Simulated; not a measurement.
## Property card for AlP

Method: DFT PBE, scalar-relativistic, plane waves, PAW.

Plane waves to 420 eV, a k mesh through Γ of 12×12×4 on the computed 4-atom cell and Gaussian smearing (0.02 eV); no spin polarisation.

The structure is relaxed at this level of theory with its symmetry kept, and needn't be the ground state of this composition.

```cif
data_structure
_symmetry_space_group_name_H-M 'P 1'
_symmetry_Int_Tables_number 1
_cell_length_a 3.8876
_cell_length_b 3.8876
_cell_length_c 6.3808
_cell_angle_alpha 90.000
_cell_angle_beta 90.000
_cell_angle_gamma 120.000
_cell_volume 83.52
loop_
_atom_site_label
_atom_site_type_symbol
_atom_site_fract_x
_atom_site_fract_y
_atom_site_fract_z
_atom_site_occupancy
Al1 Al 0.33333 0.66667 0.00005 1
Al2 Al 0.66667 0.33333 0.50005 1
P1 P 0.33333 0.66667 0.37495 1
P2 P 0.66667 0.33333 0.87495 1
```

* Space group: P6_3mc (No. 186)
* Volume per atom: 20.88 Å³
* Formation energy from the elements' standard states (uncorrected): -0.629 eV/atom
* Kohn–Sham band gap: 1.96 eV
* Orbital (Löwdin) character of the top 1 eV of the valence band: P 3p 81 %, Al 3p 17 %
* Orbital (Löwdin) character of the lowest 1 eV of the conduction band: Al 3p 41 %, Al 3s 18 %, P 3s 14 %, P 3p 12 %, unprojected 15 %
* Bader charge by site (e): Al (2 in the cell) 2.09, P (2 in the cell) -2.09

It was relaxed from a Materials Project cell. Kohn–Sham gaps at this level usually fall short of measured ones. Löwdin shares on free-atom orbitals overweight diffuse shells in the empty bands.

Wall times with 4 atoms in the input, where recorded: PBE cell relaxation, 34 s; PBE single point, 1.8 min. They ran on one thread of Intel Xeon at 2.7 GHz. Launch command: `dft run input.yaml --threads 1 --pin off --max-ram 2560MiB --backend cpu --events-out ev --progress --plain --runs-dir out`. The times give a sense of scale, and aren't a controlled comparison. The hosts were shared, so the times are rough. The program was a development build.
